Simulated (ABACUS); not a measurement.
The system is WO2.

```
CELL_PARAMETERS angstrom
4.86000 0.00000 0.00000
0.00000 4.86000 0.00000
0.00000 0.00000 2.77000
ATOMIC_POSITIONS crystal
W 0.50000 0.50000 0.50000
W 0.00000 0.00000 0.00000
O 0.80000 0.20000 0.50000
O 0.70000 0.70000 0.00000
O 0.20000 0.80000 0.50000
O 0.30000 0.30000 0.00000
```

* Program: ABACUS 3.10.1
* Task: single point
* Functional: PBE
* Potentials or basis: PseudoDojo NC SR 0.4.1 PBE standard
* Cutoff: 1143 eV
* Density cutoff: 4572 eV
* Basis: plane waves
* k mesh: 6 × 6 × 10
* Occupations: fermi-dirac, width 0.05 eV
* Spin: no spin polarisation

On this cell: pressure 19.9 GPa; largest force 3.676 eV/Å; band gap on the k mesh none (metal or under the smearing width).

The same run follows on a disturbed copy (atoms moved at random, drawn with an rms of 0.05 Å):

```
CELL_PARAMETERS angstrom
4.86000 0.00000 0.00000
0.00000 4.86000 0.00000
0.00000 0.00000 2.77000
ATOMIC_POSITIONS crystal
W 0.50165 0.49954 0.49846
W 0.99756 0.00456 0.00527
O 0.79641 0.20534 0.51540
O 0.69836 0.68615 0.01237
O 0.20332 0.79652 0.48029
O 0.29851 0.29568 0.99881
```

**Question.** What does the disturbed cell give?

**Answer.** The energy (extrapolated to zero smearing) moves by +11.5 meV/atom; pressure 20.2 GPa; largest force 5.211 eV/Å; band gap on the k mesh none (metal or under the smearing width).

Forces on the atoms (eV/Å):
```
W   -1.602 -0.808  0.707
W    0.774 -0.847 -0.396
O   -2.363  2.077 -0.601
O    3.519  3.767 -0.764
O    1.937 -1.997  0.959
O   -2.265 -2.191  0.095
```

Stress tensor (GPa, compression positive):
```
18.19  1.12  1.16
 1.12 17.72 -4.36
 1.16 -4.36 24.75
```

Caveats: there are fewer bands than atomic start orbitals, so a level may be missed at k points of high symmetry; so large a pressure means that the cell lies far from this level's equilibrium, or that cutoff or potentials fall short (some runs); forces of over 1 eV/Å show positions far from the minimum, so gaps and moduli don't describe the material at rest (some runs).

Timing: of two timed runs behind this (PBE single point; inputs of 6 atoms), the shorter took 24 s of wall time and the longer 96 s, on 4 MPI ranks of AMD EPYC 9R45 (Zen 5). Launch command: `OMP_NUM_THREADS=1 mpirun -np 4 abacus > log`. The hosts were shared with other jobs.
